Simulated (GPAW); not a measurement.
The system is TiAs.

```
As Ti
1.0
     3.68019    0.00000    0.00000
    -1.84009    3.18714    0.00000
     0.00000    0.00000    6.02367
As Ti
2 2
Direct
  0.33333 0.66667 0.25000
  0.66667 0.33333 0.75000
  0.00000 0.00000 0.00000
  0.00000 0.00000 0.50000
```

The cell is a database's computed one.

* Program: GPAW 26.7.0
* Task: relaxation of cell and atoms
* Functional: PBEsol
* Potentials or basis: PAW data sets generated in the run's folder for this functional
* Cutoff: 600 eV
* Basis: pw
* k mesh: 6 × 6 × 3
* Occupations: fermi-dirac, width 0.05 eV
* Spin: no spin polarisation

At the start: pressure -3.5 GPa; volume 17.66 Å³/atom.

Task: How do energy, volume and symmetry change on relaxing?

Result: Over 8 steps the energy falls by 4.4 meV/atom and the volume is 17.16 Å³/atom (-2.8 %); space group P6_3/mmc (No. 194, to 0.05 Å).

Step by step:
| step | energy change (eV) | largest force (eV/Å) | pressure (GPa) | volume (Å³) |
| --- | --- | --- | --- | --- |
| 1 | 0.0000 | 0.0000 | -3.47 | 70.65 |
| 2 | -0.0049 | 0.0000 | -2.99 | 70.36 |
| 3 | -0.0166 | 0.0000 | 0.12 | 68.63 |
| 4 | -0.0167 | 0.0000 | 0.02 | 68.68 |
| 5 | -0.0172 | 0.0000 | -0.17 | 68.76 |
| 6 | -0.0177 | 0.0000 | -0.31 | 68.81 |
| 7 | -0.0176 | 0.0001 | -0.28 | 68.76 |
| 8 | -0.0175 | 0.0001 | -0.11 | 68.66 |

Final structure:
```
As Ti
1.0
     3.63024    0.00000    0.00000
    -1.81512    3.14388    0.00000
     0.00000    0.00000    6.01560
As Ti
2 2
Direct
  0.33333 0.66667 0.25000
  0.66667 0.33333 0.75000
  0.00000 0.00000 0.00000
  0.00000 0.00000 0.50000
```

Caveat: the real-space grid changes only in steps as the cell moves.

The PBEsol cell relaxation behind this (4 atoms in its input) took 7.9 min (wall time) on one thread of Intel Xeon at 2.5 GHz (Skylake/Cascade Lake). The host was shared with other jobs, which can slow a run.
